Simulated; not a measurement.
A plane-wave DFT run (scalar-relativistic PAW potentials unless the input names others): input and command.

```yaml
crystal:
  lattice:
    - [0.0, 2.0142638058, 2.0142638058]
    - [2.0142638058, 0.0, 2.0142638058]
    - [2.0142638058, 2.0142638058, 0.0]
  atoms:
    - { symbol: Ti, position: [0.0, 0.0, 0.0] }
basis:
  ecutwfc: 420
kpoints:
  mp_grid: { grid: [20, 20, 20] }
hamiltonian:
  xc: pbe
  hubbard: { sites: [{ species: Ti, l: d, u_eff: -5.0 }] }
scf:
  occupations: { method: fermi_dirac, width: 0.15 }
  max_iter: 60
output:
  forces: true
  eigenvalues: true
  stress: true
```

```bash
dft run input.yaml --threads 1 --pin off --max-ram 3072MiB --backend cpu --events-out ev --progress --plain --runs-dir out
```

Abridged log:
```
Ti: projections on atomic orbitals take those of the free atom [Ne] 3s2 3p6 3d2 4s2, of charge +0.00 (hamiltonian.pseudopotentials.projection_atoms); the dataset's partial waves leave at most 4.1e-7 of an orbital's norm unspanned inside its sphere
Pseudopotentials: kind: paw
Pseudopotential: Ti, paw, valence charge 12, recommended cutoff 420 eV (normal)
Functional definition: PBE
Crystal: 1 atom, lattice volume = 16.345 Å³
Basis set: ecut = 420 eV, 331 PW (Γ), exchange–correlation on 40×40×40 points (8 copies of the dense FFT grid, shifted against one another)
Bands: 10, of which v1, the nominal top of the filled ones, is band 6 counted from 1 (5 counted from 0)
Symmetry: 48 space group operations
Space group: Fm-3m (ITA 225), of the structure as read, at distance tolerance 2.5e-5 Å
k-points: 256 of 8000
Initial density: superposition of atomic densities (chi_scale 0.1, normalization cell)
Initial wavefunctions: pseudopotential atomic-orbital guess
Functional: x = pbe(κ = 0.804, μ = 0.21951497), c = pbe(β = 0.06672455)
SCF iter   1: F=—  HF=-2505.407884 eV  |F-HF|=—  |Δ(HF+E_count)|=         —  Δρ=3.04e-2  dr2=1.37e-1  ethr=1.13e-3  ⟨swp⟩=1.0  Hψ=17301  notcnv=0
SCF iter   2: F=—  HF=-2505.087959 eV  |F-HF|=—  |Δ(HF+E_count)|=   3.20e-1  Δρ=8.26e-3  dr2=3.95e-3  ethr=1.13e-3  ⟨swp⟩=2.1  Hψ=4693  notcnv=0
SCF iter   3: F=—  HF=-2505.007710 eV  |F-HF|=—  |Δ(HF+E_count)|=   8.02e-2  Δρ=1.09e-2  dr2=1.93e-2  ethr=3.29e-5  ⟨swp⟩=2.0  Hψ=5121  notcnv=0
SCF iter   4: F=—  HF=-2504.998526 eV  |F-HF|=—  |Δ(HF+E_count)|=   9.18e-3  Δρ=6.63e-4  dr2=2.94e-5  ethr=3.29e-5  ⟨swp⟩=2.0  Hψ=5456  notcnv=0
SCF iter   5: F=—  HF=-2504.998519 eV  |F-HF|=—  |Δ(HF+E_count)|=   6.52e-6  Δρ=8.81e-5  dr2=6.79e-7  ethr=2.45e-7  ⟨swp⟩=2.5  Hψ=4191  notcnv=0
SCF iter   6: F=-2504.998520 eV  HF=-2504.998520 eV  |F-HF|=5.15e-9  |Δ(HF+E_count)|=   1.76e-7  Δρ=1.12e-5  dr2=7.54e-9  ethr=8.33e-10  ⟨swp⟩=5.0  Hψ=11144  notcnv=0
SCF 1 converged in 6 iterations: F = -2504.998520 eV  dr2 = 7.54e-9
SCF converged after 6 iterations
Free energy (F): -2504.998520 eV
Harris-Foulkes:  -2504.998520 eV  (|F-HF|=5.15e-9)
Internal energy: -2504.886183 eV  (E = F + TS)
E sigma→0 (E₀):  -2504.942351 eV
Entropy (-TS):   -0.112337 eV (-112.337 meV/atom)
Fermi energy:    13.628373 eV
--- Forces (eV/Å), atoms counted from 1 ---
  atom   1  Ti     0.00000000     0.00000000     0.00000000
--- Stress (GPa, compression-positive) ---
        1.160256       0.000000       0.000000
        0.000000       1.160256       0.000000
        0.000000       0.000000       1.160256
  P = ⅓ Tr σ = 1.1603 GPa (11.603 kbar)
Occupation matrices written to <dir>
```

**Question.** Find the fault.

**Answer.** The fault is an enormous or negative U (hamiltonian.hubbard: not typed → {"sites": [{"species": "Ti", "l": "d", "u_eff": -5.0}]}, the first being the value of the sound run). Setting it back cures it. The run converged all the same, with an energy at zero smearing 5.4 eV/atom below the reference's (the Hamiltonian itself differs), pressure 1.16 GPa, largest force 0.000 eV/Å, no gap on the mesh, so convergence alone doesn't show that an input is right. A reference run on usual settings, whose relaxation ended at this geometry, converged, and the end of its own relaxation has pressure 8.00 GPa, largest force 0.000 eV/Å, no gap on the mesh (its cell was held, or driven to that pressure on purpose).

Time: 6.2 s on 1 thread of Intel(R) Xeon(R) Platinum 8259CL CPU @ 2.50GHz (Skylake/Cascade Lake), on a shared host, peak memory 0.38 GiB.